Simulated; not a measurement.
**All-electron card of ThRu2**

```
Th Ru
1.0
     0.00000    3.82600    3.82600
     3.82600    0.00000    3.82600
     3.82600    3.82600    0.00000
Th Ru
2 4
Cartesian
  3.8260 3.8260 3.8260
  5.7390 5.7390 5.7390
  0.9565 0.9565 0.9565
  0.9565 2.8695 2.8695
  2.8695 2.8695 0.9565
  2.8695 0.9565 2.8695
```

Atoms are numbered in the order listed.

The cell is COD entry 1537794, as deposited and not checked against the literature; nothing was relaxed.

No spin–orbit coupling, which matters for the heavy atoms here.

All numbers are computed: DFT, PBE, all-electron LAPW, scalar-relativistic; DFT, PBE, PAW with the program's default frozen-core files, scalar-relativistic.

For LAPW: a Γ-centred 6×6×6 k mesh, Fermi–Dirac smearing of 0.05 eV, basis error target 0.5 meV/atom, no spin polarisation. PAW takes a cutoff of 420 eV at this cell. The runs share mesh, smearing and spin set-up. Values come from LAPW unless marked.

```json
{
 "Band gap": "none at this level of theory (metallic, semimetallic, or a small gap that the functional closes)",
 "Density of states at the Fermi level (0.2 eV bin)": "7.39 states/eV per cell",
 "Löwdin charges (with 0.28 e of the cell spilling out of the atomic basis, so their sizes and signs hang on that basis)": "Th1 -0.05, Ru3 0.09 e",
 "Volume per atom": "126.0 bohr³"
}
```

Bader charges (from the PAW run): what does the calculation give?

Th1 +1.36, Ru3 -0.68 e.

Give the computed value. Pressure at this cell.

1.07 GPa.

Run times: of two timed runs behind this (inputs of 6 atoms), the shorter needed 35 s of wall time and the longer 3 min, on 2 threads (processor not recorded). The program was a development build.
